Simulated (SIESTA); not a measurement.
Runs of SIESTA 5.4.2 on PtAu. The cell holds a slab with vacuum, 6 atoms: a = 2.819 Å, b = 2.819 Å, c = 26.884 Å, α = 90.00°, β = 90.00°, γ = 120.00°. 

```tsv
task	level	potentials or basis	spin	k mesh	energy shift	gap on the mesh (eV)	largest force (eV/Å)	work function (eV)
atomic charges	RGE2	PseudoDojo 0.4 standard (PBE files), TZP (energy shift 0.003 Ry; two zetas on semicore shells)	off	11 × 11 × 1	0.003 Ry	none	0.19	-
atomic charges	AM05	PseudoDojo 0.4 standard (PBEsol files, fully relativistic), DZP (energy shift 0.02 Ry)	non-collinear, antiferromagnetic start, SOC	8 × 8 × 1	0.02 Ry	none	(a)	(b)
single point	PBEGcGxHEG	PseudoDojo 0.4 standard (PBE files), SZP (energy shift 0.003 Ry)	off	11 × 11 × 1	0.003 Ry	none	0.43	-
single point	PBE	PseudoDojo 0.4 standard (PBE files), DZP (energy shift 0.003 Ry; two zetas on semicore shells)	off	11 × 11 × 1	0.003 Ry	none	0.32	5.77
```

Alike in all rows: cell as given; smearing fermi-dirac 0.05 eV; grid cutoff 800 Ry.

Q: Estimate the missing entries.

A: (a) 1.50; (b) 4.22.

Caveats: the basis of atomic orbitals isn't converged, which shifts pressures, moduli and gaps; the potentials were made for another functional, which shifts forces and pressure (some runs).

A k mesh can miss the band edges, and rows without SOC leave out spin-orbit coupling on Au, Pt.

A gap of «none» marks a metal or a gap under the smearing width.

Cost: 4 timed runs behind this (inputs of 6 atoms) took 2 to 5.5 min of wall time each, on one thread of Arm Neoverse V1. Of these: PBEGcGxHEG single point, 2 min; PBE single point, 3.2 min. This isn't a like-for-like benchmark. The hosts were shared with other jobs, which can slow a run.
